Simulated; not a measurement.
# LaSb: a single-point run

Aim: a sound single-point run of LaSb. The structure is shown as the input types it.

Program: an electronic-structure code. Level of theory: density functional or hybrid calculation with the settings of its input, plane waves (as first typed). These are calculated values, not measurements.

2 further runs of the same task are left out: 1 for a known fault of the program, 1 that didn't finish.

## (1) Starting point

It takes space group Fm-3m (No. 225, cubic). Conventional cell: a = 6.563 Å, b = 6.563 Å, c = 6.563 Å, α = 90.00°, β = 90.00°, γ = 90.00°. La (site symmetry m-3m) is surrounded by 6 Sb at 3.28 Å. Sb (site symmetry m-3m) has 6 La at 3.28 Å as nearest neighbours.

As a file:

```xyz
2
Lattice="0.0000 3.2814 3.2814 3.2814 0.0000 3.2814 3.2814 3.2814 0.0000" Properties=species:S:1:pos:R:3 pbc="T T T"
La    0.0000    0.0000    0.0000
Sb    3.2814    3.2814    3.2814
```

## (2) Running it

Input file input.yaml:

```yaml
crystal:
  lattice:
    - [0.0, 3.2813850149, 3.2813850149]
    - [3.2813850149, 0.0, 3.2813850149]
    - [3.2813850149, 3.2813850149, 0.0]
  atoms:
    - { symbol: La, position: [0.0, 0.0, 0.0] }
    - { symbol: Sb, position: [0.5, 0.5, 0.5] }
kpoints:
  mp_grid: { grid: [4, 4, 4] }
hamiltonian:
  xc: pbesol
scf:
  occupations: { method: fermi_dirac, width: 0.02 }
  n_extra_bands: 4
  mixing: { beta: 0.005 }
  max_iter: 53
output:
  forces: true
  stress: true
  eigenvalues: true
```

Started as:

```bash
$ dft run input.yaml --threads 4 --pin off --max-ram 3686MiB --backend cpu --events-out ev --progress --plain --runs-dir out
```

What happens when this is run?

The run converged and reported no error. Convergence says nothing about whether the input makes sense.

In the input, scf.mixing.beta is 0.005. What could go wrong: mixing too weak. Here it converged all the same; such a setting changes the road, not the converged state.

To check: delete scf.mixing.beta (the default then holds).

Time and hardware: of two timed runs behind this (inputs of 2 atoms), the shorter took 1.7 s of wall time and the longer 1.8 s, on 4 threads (processor not recorded). Of these: PBEsol single point, 1.7 s. The program was a development build.
